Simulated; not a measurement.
Clean, relaxed (100) surface of GaAs, space group F-43m (No. 216) (top face towards +c; atoms held fixed, by place in the list: 1, 2, 3):

```xyz
6
Lattice="4.0010 0.0000 0.0000 0.0000 4.0010 0.0000 0.0000 0.0000 24.0728" Properties=species:S:1:pos:R:3 pbc="T T T"
As    0.0000    2.0005    8.5000
Ga    2.0005    2.0005    9.9146
As    2.0005    0.0000   11.3291
Ga    0.0000    0.0000   12.7125
As    0.0000    2.0005   14.1652
Ga    2.0005    2.0005   15.6347
```

The calculation used DFT PBEsol, scalar-relativistic, plane waves, PAW. Settings: cutoff 420 eV, Γ-centred mesh 7×7×1 on the computed 6-atom cell, Gaussian smearing of 0.05 eV; no spin polarisation. The cell repeats along c with a dipole correction in the vacuum.

With the adsorbate the run is spin-polarised, so any moments that the slab's own atoms take up count into E_ads.

CH is adsorbed on the top face, one adsorbate per 16.0 Å², and relaxed from 3 starting sites (fractions of a and b). E_ads counts from the clean slab and the free adsorbate (spin-polarised where it has unpaired electrons); negative means bound. Heights count from the highest slab atom after relaxation. Δφ is the top face's. Δp counts per cell along +c. Bonded neighbours lie within 1.25 times the sum of covalent radii (1.35 for H) and, on that scale, within 12 % of the closest. With the adsorbate the cell is lengthened along c to keep the vacuum.

```tsv
start	ends at	E_ads (eV)	height (Å)	shortest contact	Δφ (eV)	Δp (e·Å)	whole?
top (Ga) at (0.50, 0.50)	(0.50, 0.50), 1 bonded neighbour (Ga)	-3.71	1.83	C–Ga 1.83 Å	-0.18	+0.024	yes
hollow (Ga-Ga) at (0.00, 0.00), 0.9 Å under the top layer	(0.00, 0.00), 3 bonded neighbours (As and Ga)	-3.75	-1.19	C–As 2.09 Å	-0.32	+0.039	yes
bridge (Ga-Ga) at (0.50, 0.00), 0.7 Å under the top layer	(0.50, 0.00), 2 bonded neighbours (Ga)	-5.09	0.72	C–Ga 2.13 Å	-0.03	+0.002	yes
```

Among the sites tried, the lowest end comes from the bridge (Ga-Ga) at (0.50, 0.00), 0.7 Å under the top layer start; other sites may lie lower.

Each end is the local minimum or symmetric point that its start leads to. The slab is only 7.1 Å thick, so the energies aren't converged with thickness.

For at least one of the starts the bottom face's work function also shifts by over 0.1 eV: the slab is too thin to screen the adsorbate, so the work functions aren't converged with thickness.

The ends differ in their magnetic moment (1.3, -0.1, 0.5 μB a cell), so part of the order can come from the spin state that each run reached.

Wall time of the runs, where recorded: PBEsol cell relaxation (2 atoms), 1.8 s on 4 threads; PBEsol relaxation (5 runs, 2 to 8 atoms), 43 s to 6.5 min each on 1 to 2 threads. They ran on various AMD EPYC and Intel Xeon processors (where recorded). Launch command of the longest: `dft run input.yaml --threads 2 --pin off --max-ram 5120MiB --backend cpu --events-out ev --progress --plain --runs-dir out`. The times give a sense of scale, and aren't a controlled comparison. Some hosts were shared, and the program was a development build.
